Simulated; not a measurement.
Optical constants of Al3Cu2

These are results of DFT PBEsol, scalar-relativistic, plane waves, PAW, not measurements. Cutoff 420 eV, 12×12×8 k-points (Γ-centred), Fermi-Dirac smearing of 0.15 eV. No spin polarisation.

Equilibrium structure at this level:
```yaml
crystal:
  lattice:
    - [4.10104, 0.00000, 0.00000]
    - [-2.05052, 3.55161, 0.00000]
    - [0.00000, 0.00000, 4.98559]
  atoms:
    - { symbol: Al, position: [0.00000, 0.00000, 0.00000] }
    - { symbol: Al, position: [0.33333, 0.66667, 0.35171] }
    - { symbol: Al, position: [0.66667, 0.33333, 0.64829] }
    - { symbol: Cu, position: [0.33333, 0.66667, 0.84284] }
    - { symbol: Cu, position: [0.66667, 0.33333, 0.15716] }
```

In a metal these results depend on the k mesh and the smearing.

Independent-particle response (no local fields, no excitons) on a 18×18×12 mesh, broadened by 0.1 eV; the Drude term is undamped and its weight carries the smearing above, which sets much of it in a semimetal. The run couldn't bound its error over part or most of this range, so small peaks and near ties are unsure. Light polarised along y. ε₁ lacks the small share of bands above those solved.

**Question.** Tabulate n, κ, the reflectivity and the absorption coefficient against photon energy.

**Answer.**
```
E (eV) n      κ     R  α (10⁵ cm⁻¹)
   0.1  0.31  63.13  1.00          6.40
   0.5  1.07  11.47  0.97          5.81
   0.9  2.90   5.59  0.75          5.10
   1.3  3.19   4.06  0.63          5.35
   1.7  4.08   3.51  0.57          6.05
   2.1  3.95   3.94  0.61          8.39
   2.5  3.78   4.39  0.64         11.12
   2.9  2.58   4.73  0.71         13.91
   3.3  1.70   4.30  0.74         14.39
   3.7  1.26   3.80  0.74         14.26
   4.1  0.98   3.29  0.73         13.66
   4.5  0.88   2.88  0.70         13.13
   4.9  0.86   2.57  0.66         12.78
   5.3  0.86   2.36  0.62         12.65
   5.7  0.84   2.24  0.60         12.92
   6.1  0.82   2.10  0.58         12.97
   6.5  0.76   2.03  0.58         13.35
   6.9  0.69   1.91  0.58         13.37
   7.3  0.64   1.80  0.57         13.34
   7.7  0.59   1.67  0.56         13.07
   8.1  0.61   1.55  0.51         12.74
   8.5  0.61   1.52  0.50         13.10
   8.9  0.58   1.44  0.49         13.01
   9.3  0.57   1.38  0.48         13.02
   9.7  0.56   1.34  0.47         13.15
  10.1  0.52   1.30  0.48         13.27
  10.5  0.50   1.24  0.48         13.22
  10.9  0.45   1.19  0.49         13.13
  11.3  0.41   1.12  0.49         12.80
  11.7  0.40   1.04  0.48         12.38
```

**Question.** Where is the highest local maximum of ε₂ between 0.3 and 12 eV?

**Answer.** At 2.5 eV, where ε₂ = 33.2.

Cost: 1 run of about 9.5 core-minutes, on Arm Neoverse V2 (shared hosts).